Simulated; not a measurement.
# AgI: response to strain

AgI is deformed so: equal xx and yy strain of +1 %. What stress and forces result, by LAPW, PAW and all-electron datasets made for the crystal?

Computed with an electronic-structure code (DFT LDA, scalar-relativistic, unless a step's input says otherwise).

## Step 1: The structure to begin with

The structure is hexagonal, space group P6_3mc (No. 186). Conventional cell: a = 4.580 Å, b = 4.580 Å, c = 7.510 Å, α = 90.00°, β = 90.00°, γ = 120.00°. Around Ag (site symmetry 3m) lie 4 I at 2.81 to 2.82 Å. I (site symmetry 3m) is surrounded by 4 Ag at 2.81 to 2.82 Å.

Coordinates:

```cif
data_structure
_symmetry_space_group_name_H-M 'P 1'
_symmetry_Int_Tables_number 1
_cell_length_a 4.5800
_cell_length_b 4.5800
_cell_length_c 7.5100
_cell_angle_alpha 90.000
_cell_angle_beta 90.000
_cell_angle_gamma 120.000
_cell_volume 136.43
loop_
_atom_site_label
_atom_site_type_symbol
_atom_site_fract_x
_atom_site_fract_y
_atom_site_fract_z
_atom_site_occupancy
Ag1 Ag 0.33333 0.66667 0.00000 1
Ag2 Ag 0.66667 0.33333 0.50000 1
I1 I 0.33333 0.66667 0.37500 1
I2 I 0.66667 0.33333 0.87500 1
```

Atoms are numbered in the order of the input: Ag1, Ag2, I3, I4.

## Step 2: After the deformation

Space group P6_3mc before, P6_3mc after.

## Step 3: LAPW, all electrons

Input file input.yaml:

```yaml
crystal:
  lattice:
    - [4.6258015966, 0.0, 0.0]
    - [-2.3129007983, 4.0060616955, 0.0]
    - [0.0, 0.0, 7.51]
  atoms:
    - { symbol: Ag, position: [0.3333333333, 0.6666666667, 0.0] }
    - { symbol: Ag, position: [0.6666666667, 0.3333333333, 0.5] }
    - { symbol: I, position: [0.3333333333, 0.6666666667, 0.375] }
    - { symbol: I, position: [0.6666666667, 0.3333333333, 0.875] }
kpoints:
  mp_grid: { grid: [8, 8, 4] }
  band_path:
    path:
      - [0.0, 0.0, 0.0]
      - [0.5, 0.0, 0.0]
      - [0.3333333333, 0.3333333333, 0.0]
      - [0.0, 0.0, 0.0]
      - [0.0, 0.0, 0.5]
      - [0.5, 0.0, 0.5]
      - [0.3333333333, 0.3333333333, 0.5]
      - [0.0, 0.0, 0.5]
      - [0.5, 0.0, 0.5]
    npoints: 5
scf:
  occupations: { method: fermi_dirac, width: 0.01 }
hamiltonian:
  xc: lda
  pseudopotentials: { kind: all_electron, lapw: { basis_error: 0.0005 } }
output:
  forces: true
  stress: true
  eigenvalues: true
```

Launch:

```console
$ dft run input.yaml --threads 1 --pin off --max-ram 6144MiB --backend cpu --events-out ev --progress --plain --runs-dir out
```

Log, shortened:

```text
LAPW: plane waves up to 8.376 Å⁻¹, error target 5.0e-4 eV per atom; small_component_spin mean_spin; Ag in spheres of 1.423 Å, 19 of its electrons in bands, Dirac shells []; I in spheres of 1.394 Å, 25 of its electrons in bands, Dirac shells []
[...]
Pseudopotentials: kind: all_electron
Pseudopotential: Ag, LAPW, valence charge 19, Koelling and Harmon's equation, gaussian nucleus
Pseudopotential: I, LAPW, valence charge 25, Koelling and Harmon's equation, gaussian nucleus
Functional definition: SPW92
[...]
Crystal: 4 atoms, lattice volume = 139.170 Å³
Basis set: ecut = 267.27361577361035 eV, 1389 PW (Γ), exchange–correlation at level 2
Bands: 53, of which v1, the nominal top of the filled ones, is band 44 counted from 1 (43 counted from 0)
Symmetry: 12 space group operations
Space group: P63mc (ITA 186), of the structure as read, at distance tolerance 5.2e-5 Å
k-points: 30 of 256 (time reversal used)
[...]
SCF iter   1: F=—  HF=-676018.789129 eV  |F-HF|=—  |Δ(HF+E_count)|=         —  Δρ=1.06e-2  dr2=2.01e-1  ethr=2.24e-4  ⟨swp⟩=3.0  Hψ=10616  notcnv=0
[...]
the basis was enlarged: its passes take 84.1 KiB over the memory plan, 1 of 1 planned eigensolver slots
[...]
SCF iter   9: F=-676018.587510 eV  HF=-676018.587510 eV  |F-HF|=8.38e-9  |Δ(HF+E_count)|=   1.60e-7  Δρ=2.96e-6  dr2=2.47e-8  ethr=2.93e-10  ⟨swp⟩=3.0  Hψ=4669  notcnv=0
[...]
NSCF: frozen V_eff on 41 k-points
SCF converged after 9 iterations
Free energy (F): -676018.587510 eV
[...]
E sigma→0 (E₀):  -676018.587510 eV
Fermi energy:    8.077390 eV
[...]
--- Forces (eV/Å), atoms counted from 1 ---
  atom   1  Ag     0.00000000     0.00000000    -0.02670583
  atom   2  Ag     0.00000000    -0.00000000    -0.02670583
  atom   3  I      0.00000000     0.00000000     0.02670130
  atom   4  I      0.00000000    -0.00000000     0.02670130
[...]
--- Stress (GPa, compression-positive) ---
       -2.871661       0.000000       0.000000
        0.000000      -2.871661       0.000000
        0.000000       0.000000      -2.578536
  P = ⅓ Tr σ = -2.7740 GPa (-27.740 kbar)
--- Band table (eV; the first three rows and the last of 30) ---
[...]
```

It took 2.7 min on 1 thread of Arm Neoverse V1, shared host; peak memory 0.56 GiB.

Read from it: pressure -2.77 GPa; gap 1.09 eV, direct at Γ; largest force 0.027 eV/Å.

## Step 4: Frozen-core PAW

Input file input.yaml:

```yaml
crystal:
  lattice:
    - [4.6258015966, 0.0, 0.0]
    - [-2.3129007983, 4.0060616955, 0.0]
    - [0.0, 0.0, 7.51]
  atoms:
    - { symbol: Ag, position: [0.3333333333, 0.6666666667, 0.0] }
    - { symbol: Ag, position: [0.6666666667, 0.3333333333, 0.5] }
    - { symbol: I, position: [0.3333333333, 0.6666666667, 0.375] }
    - { symbol: I, position: [0.6666666667, 0.3333333333, 0.875] }
kpoints:
  mp_grid: { grid: [8, 8, 4] }
scf:
  occupations: { method: fermi_dirac, width: 0.01 }
hamiltonian:
  xc: lda
  pseudopotentials: { kind: paw }
output:
  forces: true
  stress: true
  eigenvalues: true
  efg: { contact_densities: true }
  write_density: true
  write_potential: true
  elf: true
  volumetric_format: npy
```

Launch:

```console
$ dft run input.yaml --threads 1 --pin off --max-ram 6144MiB --backend cpu --events-out ev --progress --plain --runs-dir out
```

Log, shortened:

```text
Ag, I: output.efg is read without spin–orbit coupling, which moves field gradients at and beside such atoms by some per cent and up to a factor of two; PAW files take it under magnetization.noncollinear and magnetization.spin_orbit
[...]
Pseudopotentials: kind: paw
Pseudopotential: Ag, paw, valence charge 19, recommended cutoff 420 eV (normal)
Pseudopotential: I, paw, valence charge 17, recommended cutoff 420 eV (normal)
[... 1 set-up line as earlier in the session ...]
[...]
Crystal: 4 atoms, lattice volume = 139.170 Å³
Basis set: ecut = 420 eV, 2731 PW (Γ)
Bands: 44, of which v1, the nominal top of the filled ones, is band 36 counted from 1 (35 counted from 0)
[... 2 set-up lines as earlier in the session ...]
k-points: 30 of 256 (time reversal used)
[...]
--- Stress (GPa, compression-positive) ---
       -2.877070      -0.000000       0.000000
       -0.000000      -2.877070      -0.000000
       -0.000000       0.000000      -2.583803
  P = ⅓ Tr σ = -2.7793 GPa (-27.793 kbar)
--- PAW observables at the nuclei: V_zz in 10²¹ V/m², potentials from the cell's mean, atoms counted from 1 ---
  atom   1  Ag V_zz =    -0.229537   η = 0.0000   by run symmetry: allowed
            electrostatic potential = -7473.449603 V   contact ρ = 944513.041518 e/Å³
  atom   2  Ag V_zz =    -0.229537   η = 0.0000   by run symmetry: allowed
            electrostatic potential = -7473.449603 V   contact ρ = 944513.041518 e/Å³
  atom   3  I  V_zz =    +0.204134   η = 0.0000   by run symmetry: allowed
            electrostatic potential = -8887.013917 V   contact ρ = 1597654.502151 e/Å³
  atom   4  I  V_zz =    +0.204134   η = 0.0000   by run symmetry: allowed
            electrostatic potential = -8887.013917 V   contact ρ = 1597654.502151 e/Å³
--- Band table (eV; the first three rows and the last of 30) ---
[...]
```

It took 25 s on 1 thread of Arm Neoverse V1, shared host; peak memory 0.46 GiB.

Result: pressure -2.78 GPa; gap on the k mesh 1.09 eV; largest force 0.027 eV/Å; Vzz Ag1 -0.23 (η = 0.00), I3 0.20 (η = 0.00) (10²¹ V/m²).

Density in a lattice plane of the grid's cell (edges 4.63 and 7.51 Å, at 0.333 of the third edge), which holds Ag and I.

Ten even steps from ' ' (0.01 e/Å³) to '@' (19.64 e/Å³):
```
                ..::..      
                --####::    
                --####::    
                ..::::      
                            
                            
                            
                  ....      
                --**++::    
              ..++@@%%--    
                --**++::    
                  ....      
                            
                            
                            
                            
                            
                            
                            
                            
```
Columns run along the first of these edges and rows up along the second, over one cell in 14 and 20 even steps from the bottom left corner. Atoms in the plane (fractional): Ag at (0.67, 0.50), I at (0.67, 0.88).

ELF in the same plane.

Ten even steps from '0' (0.01) to '9' (0.84):
```
31111477655777
41112687332577
51012687332578
51002687645678
30001478777786
10000135555542
00000011121111
00000112454321
11221124687631
13553125799641
36775214687631
47886312455322
57887411222212
57776411111112
34554210000001
12221000000000
00110000000000
01111012344311
11211136788752
11111268777785
```
Columns run along the first of these edges and rows up along the second, over one cell in 14 and 20 even steps from the bottom left corner. Atoms in the plane (fractional): Ag at (0.67, 0.50), I at (0.67, 0.88).

Both are smooth fields of the valence electrons: close to the nuclei they are not physical.

Maxima of ELF outside the ion cores: 0.70 beside I, off the lines to its neighbours, 1.3 Å from I.

## Step 5: Datasets made for this crystal

Changes to input.yaml since step 4:

```diff
@@ -16,3 +16,3 @@
   xc: lda
-  pseudopotentials: { kind: paw }
+  pseudopotentials: { kind: all_electron, datasets: crystal }
 output:
@@ -22,5 +22 @@
   efg: { contact_densities: true }
-  write_density: true
-  write_potential: true
-  elf: true
-  volumetric_format: npy
```

Launch:

```console
$ dft run input.yaml --threads 1 --pin off --max-ram 6144MiB --backend cpu --events-out ev --progress --plain --runs-dir out
```

Log:

```text
hamiltonian.pseudopotentials.datasets: crystal makes datasets for this crystal and solves the spheres of its atoms anew in each pass: cutoff 240.0 eV, the density's 960.0 eV; for an error of 0.50 meV an atom under PBE, 2.0 meV for the cell; an energy difference from a run of another recipe may be off by several times the error for the cell, under r2SCAN by more, where some 0.1 meV an atom stays at smaller errors; Ag in spheres of 1.376 Å, 11 of its electrons in bands, 8 on its site; I in spheres of 1.376 Å, 7 of its electrons in bands, 10 on its site; only band paths and densities of states list, in semicore columns, the levels of the semicore shells that are solved separately: 4s of Ag, 4p of Ag, 4d of I
Ag, I: output.efg is read without spin–orbit coupling, which moves field gradients at and beside such atoms by some per cent and up to a factor of two; PAW files take it under magnetization.noncollinear and magnetization.spin_orbit
Engine: dft
[... 1 set-up line as earlier in the session ...]
Pseudopotential: Ag, paw, valence charge 19, recommended cutoff 240 eV (normal), Koelling and Harmon's equation, gaussian nucleus
Pseudopotential: I, paw, valence charge 17, recommended cutoff 240 eV (normal), Koelling and Harmon's equation, gaussian nucleus
[... 1 set-up line as earlier in the session ...]
  exchange = slater_x
  correlation = pw_c
Crystal: 4 atoms, lattice volume = 139.170 Å³
Basis set: ecut = 240 eV, 1165 PW (Γ)
Bands: 22, of which v1, the nominal top of the filled ones, is band 18 counted from 1 (17 counted from 0)
[... 2 set-up lines as earlier in the session ...]
k-points: 30 of 256 (time reversal used)
Non-local potential: Ag, projectors of the file, l = 0: 1, l = 1: 1, l = 2: 2
Non-local potential: I, projectors of the file, l = 0: 1, l = 1: 1
PAW form: soft (Blöchl's): semilocal exchange-correlation on the pseudo side does not see the compensation charge
PAW one-centre angular grid: Ag, 590 points (default); XC on its mesh's 1875 points in the sphere
PAW one-centre angular grid: I, 110 points (default); XC on its mesh's 1859 points in the sphere
Initial density: superposition of atomic densities (neutral atoms: chi_scale 0, normalization atom)
Initial wavefunctions: pseudopotential atomic-orbital guess
Functional: x = slater, c = lda
iter 1 solved again at ethr=3.49e-3 eV; its pass at ethr=1.00e-1 eV (dr2=1.26e0 eV) is discarded
SCF iter   1: F=—  HF=-676018.919076 eV  |F-HF|=—  |Δ(HF+E_count)|=         —  Δρ=2.40e-2  dr2=1.05e0  ethr=3.49e-3  ⟨swp⟩=4.9  Hψ=3659  notcnv=0
preconditioner: auto → Resta (q_TF=auto, 2.178 Å⁻¹)  ε∞=6.9  [insulator: Δε(μ)=0.891 eV  Ē_g=7.800 eV  σ=0.010 eV  W_gap=1.00  n_scr=22 (ndim 8)  ℏωp=18.9 eV  f_vac=0.052  D(μ)=0.00/eV (n_scr^D=0)  ε∞_Penn≈6.9]
SCF iter   2: F=—  HF=-676018.651568 eV  |F-HF|=—  |Δ(HF+E_count)|=   2.68e-1  Δρ=7.66e-3  dr2=1.05e-1  ethr=2.91e-3  ⟨swp⟩=3.0  Hψ=1455  notcnv=0  defer=1
SCF iter   3: F=—  HF=-676018.588164 eV  |F-HF|=—  |Δ(HF+E_count)|=   6.34e-2  Δρ=3.31e-3  dr2=1.82e-2  ethr=2.92e-4  ⟨swp⟩=3.6  Hψ=1792  notcnv=0  defer=10
SCF iter   4: F=—  HF=-676018.583531 eV  |F-HF|=—  |Δ(HF+E_count)|=   4.63e-3  Δρ=1.93e-3  dr2=4.56e-3  ethr=5.07e-5  ⟨swp⟩=3.6  Hψ=1924  notcnv=0  defer=10
SCF iter   5: F=—  HF=-676018.588304 eV  |F-HF|=—  |Δ(HF+E_count)|=   4.77e-3  Δρ=8.42e-4  dr2=1.00e-3  ethr=1.27e-5  ⟨swp⟩=2.4  Hψ=1333  notcnv=0  defer=3
iter 6 solved again at ethr=2.54e-7 eV; its pass at ethr=2.78e-6 eV (dr2=9.16e-5 eV) is discarded
SCF iter   6: F=—  HF=-676018.588028 eV  |F-HF|=—  |Δ(HF+E_count)|=   2.76e-4  Δρ=2.18e-4  dr2=9.13e-5  ethr=2.54e-7  ⟨swp⟩=2.2  Hψ=2711  notcnv=0  defer=1
SCF iter   7: F=—  HF=-676018.588012 eV  |F-HF|=—  |Δ(HF+E_count)|=   1.61e-5  Δρ=1.10e-4  dr2=1.83e-5  ethr=2.53e-7  ⟨swp⟩=3.0  Hψ=1755  notcnv=0  defer=1
SCF iter   8: F=—  HF=-676018.588011 eV  |F-HF|=—  |Δ(HF+E_count)|=   1.74e-6  Δρ=1.54e-5  dr2=7.54e-7  ethr=5.08e-8  ⟨swp⟩=3.0  Hψ=1604  notcnv=0  defer=1
SCF iter   9: F=—  HF=-676018.588011 eV  |F-HF|=—  |Δ(HF+E_count)|=   1.82e-7  Δρ=1.11e-5  dr2=2.50e-7  ethr=2.09e-9  ⟨swp⟩=3.0  Hψ=1311  notcnv=0  defer=1
SCF iter  10: F=-676018.588011 eV  HF=-676018.588011 eV  |F-HF|=2.10e-9  |Δ(HF+E_count)|=   2.00e-8  Δρ=1.58e-6  dr2=6.29e-9  ethr=6.95e-10  ⟨swp⟩=3.0  Hψ=1563  notcnv=0
SCF 1 converged in 10 iterations: F = -676018.588013 eV  dr2 = 6.29e-9
  Residual-converged pass: ⟨swp⟩=3.8  Hψ=1682  notcnv=0  max |occ|·‖R‖ = 6.5e-6 eV (tolerance 6.7e-6 eV)  dr2=6.43e-9  dr2_onsite=2.94e-9  max |Δocc| = 0.0e0
SCF converged after 10 iterations
Free energy (F): -676018.588013 eV
Harris-Foulkes:  -676018.588013 eV  (|F-HF|=2.10e-9)
Internal energy: -676018.588013 eV  (E = F + TS)
E sigma→0 (E₀):  -676018.588013 eV
Past the cutoff: the bands carry plane waves up to 1.75 times it, of which those up to 1.5 times it add -0.000346 eV an atom, each by itself; the spheres take 0.000535 eV an atom off the energy for waves past 1.75 times it
By the cutoff:   a pressure is off by up to 0.007 GPa (1.2 times the spheres' own share and the shells' term, over an atom's volume, and 0.004 GPa: a bound that held against runs at twice the plane waves)
Past the cutoffs: a stress includes 0.0008 GPa for waves and charges beyond them, in addition to the slope of what the spheres take
In the spheres:  the bands' charges fall short by 1.1e-6 e at most (sound up to 1e-3), those of shells solved beside the bands by 1.8e-7 e (sound up to 5e-4)
Fermi energy:    8.077394 eV
--- Per-component energies (eV) ---
  The terms above E_closure are by the made datasets' own strengths, without shells solved beside the bands.
--- Forces (eV/Å), atoms counted from 1 ---
  atom   1  Ag    -0.00000000     0.00000000    -0.02670789
  atom   2  Ag     0.00000000    -0.00000000    -0.02670789
  atom   3  I      0.00000000    -0.00000000     0.02670603
  atom   4  I      0.00000000     0.00000000     0.02670603
  max |Σ_I F_I| component: 3.71e-6 eV/Å
--- Stress (GPa, compression-positive) ---
       -2.872518       0.000000      -0.000000
       -0.000000      -2.872518       0.000000
        0.000000       0.000000      -2.579389
  P = ⅓ Tr σ = -2.7748 GPa (-27.748 kbar)
  It holds what live shells' own plane waves past their cutoff add
--- PAW observables at the nuclei: V_zz in 10²¹ V/m², potentials from the cell's mean, atoms counted from 1 ---
  atom   1  Ag V_zz =    -0.232472   η = 0.0000   by run symmetry: allowed
            electrostatic potential = -7469.293942 V   contact ρ = 944494.004693 e/Å³
  atom   2  Ag V_zz =    -0.232472   η = 0.0000   by run symmetry: allowed
            electrostatic potential = -7469.293942 V   contact ρ = 944494.004693 e/Å³
  atom   3  I  V_zz =    +0.211355   η = 0.0000   by run symmetry: allowed
            electrostatic potential = -8882.718035 V   contact ρ = 1597424.732883 e/Å³
  atom   4  I  V_zz =    +0.211355   η = 0.0000   by run symmetry: allowed
            electrostatic potential = -8882.718035 V   contact ρ = 1597424.732883 e/Å³
--- Band table (eV; the first three rows and the last of 30) ---
  k-point 0: bands = ["-5.2923", "-5.0051", "3.3918", "3.4035", "3.4035", "3.4255", "3.5429", "3.5429", "4.4501", "4.4501", "4.5444", "4.5444", "4.6346", "6.8127", "6.8127", "7.4778", "7.5296", "7.5296", "8.6182", "9.9418"]
  k-point 1: bands = ["-5.2518", "-5.0488", "3.3398", "3.3501", "3.4188", "3.4188", "3.5166", "3.5166", "4.4680", "4.4680", "4.5355", "4.5355", "5.0137", "6.7954", "6.9122", "6.9122", "7.4185", "7.4185", "9.3188", "9.9929"]
  k-point 2: bands = ["-5.1519", "-5.1519", "3.2941", "3.2941", "3.4623", "3.4623", "3.4623", "3.4623", "4.5061", "4.5061", "4.5061", "4.5061", "5.8380", "5.8380", "7.1596", "7.1596", "7.1596", "7.1596", "9.9607", "9.9607"]
  k-point 29: bands = ["-4.9459", "-4.9459", "3.3171", "3.3171", "3.5813", "3.5813", "3.7851", "3.7851", "4.4618", "4.4618", "4.6709", "4.6709", "4.7934", "4.7934", "5.6936", "5.6936", "6.4313", "6.4313", "11.2517", "11.2517"]
```

It took 24 s on 1 thread of Arm Neoverse V1, shared host; peak memory 0.66 GiB.

In short: pressure -2.77 GPa; gap on the k mesh 1.09 eV; largest force 0.027 eV/Å; Vzz Ag1 -0.23 (η = 0.00), I3 0.21 (η = 0.00) (10²¹ V/m²).

## Step 6: Side by side

Stress (GPa, compression positive):

```csv
method,xx,yy,zz,yz,xz,xy
LAPW,-2.87,-2.87,-2.58,0.00,0.00,0.00
PAW,-2.88,-2.88,-2.58,0.00,0.00,0.00
crystal datasets,-2.87,-2.87,-2.58,0.00,0.00,0.00
```

Forces (eV/Å):

```csv
atom,LAPW x,LAPW y,LAPW z,PAW x,PAW y,PAW z,crystal datasets x,crystal datasets y,crystal datasets z
Ag1,0.000,0.000,-0.027,0.000,0.000,-0.027,0.000,0.000,-0.027
Ag2,0.000,0.000,-0.027,0.000,0.000,-0.027,0.000,0.000,-0.027
I3,0.000,0.000,0.027,0.000,0.000,0.027,0.000,0.000,0.027
I4,0.000,0.000,0.027,0.000,0.000,0.027,0.000,0.000,0.027
```

| method | pressure (GPa) | gap on the k mesh (eV) | largest force (eV/Å) | Vzz Ag1 (10²¹ V/m²) | Vzz I3 (10²¹ V/m²) | SCF cycles, all passes |
| --- | --- | --- | --- | --- | --- | --- |
| LAPW | -2.77 | 1.09 | 0.027 | – | – | 9 |
| PAW | -2.78 | 1.09 | 0.027 | -0.23 | 0.20 | 7 |
| crystal datasets | -2.77 | 1.09 | 0.027 | -0.23 | 0.21 | 10 |

## Step 7: Summary of results

| quantity | value |
| --- | --- |
| pressure | LAPW -2.77, PAW -2.78, crystal datasets -2.77 GPa |
| largest shear or deviatoric stress (LAPW) | 0.20 GPa |

What this shows: The largest part of the stress beyond the pressure is 0.20 GPa in size, in the zz component; the atoms are carried along and not relaxed. No run of the undeformed cell stands beside it, so the pressure holds what the given cell had before the change. PAW: stress within 0.01 GPa of LAPW, forces within 1 meV/Å. Crystal datasets: stress within 0.01 GPa of LAPW, forces within 1 meV/Å. Spin-orbit coupling is left out, though the cell holds I; in elements this heavy it can shift bands and gaps by tenths of an eV.

These are semilocal Kohn-Sham gaps, which aren't the measured quantity. Such gaps usually fall short of the measured ones; spin-orbit coupling, left out here, narrows gaps with I, so the two errors partly cancel.
